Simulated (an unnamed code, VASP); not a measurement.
VH in VASP and in the unnamed code

```xyz
4
Lattice="1.8818 1.8818 3.7637 1.8818 -1.8818 0.0000 1.8818 1.8818 0.0000" Properties=species:S:1:pos:R:3 pbc="T T T"
V     0.0000    0.0000    0.0000
V     1.8818    0.0000    1.8818
H     1.8818    1.8818    1.8818
H     1.8818    0.0000    0.0000
```

Change from the starting cell: volume scaled by 0.88.

Alike in both runs: task band structure; functional PBEsol; dispersion D3(BJ); k mesh 12 × 12 × 12; occupations gaussian, width 0.01 eV; collinear spin, antiferromagnetic start.

|  | VASP | unnamed code |
| --- | --- | --- |
| version | VASP 6.6.1 | unnamed code |
| potentials or method | VASP PAW PBE potentials, release 64 (V_sv, H) | unnamed-code PAW |
| plane-wave cutoff (eV) | 520 | 420 |
| valence electrons in the cell | 28 | 28 |

|  | VASP | unnamed code | unnamed code less VASP |
| --- | --- | --- | --- |
| net moment per atom (μB) | 0.00 | 0.00 | 0.000 |
| dispersion energy (meV/atom) | -422.1 | -422.3 | -0.12 |

Caveats: the starting moments weren't kept (unnamed code).

Time and hardware:

|  | VASP | unnamed code |
| --- | --- | --- |
| wall time | not given | 15 s |
| run on | 1 core | 2 threads |
| processor | Intel Xeon Platinum 8488C (Sapphire Rapids) | Arm Neoverse V1 |
| launch command | `python run.py` | `dft run input.yaml --threads 2 --pin off --max-ram 5632MiB --backend cpu --events-out ev --progress --plain --runs-dir out` |

Each time is that of a single run on a host shared with other jobs, which can slow it. A time includes anything else that the run computed. The unnamed code was a development build. These times show the scale of the cost.
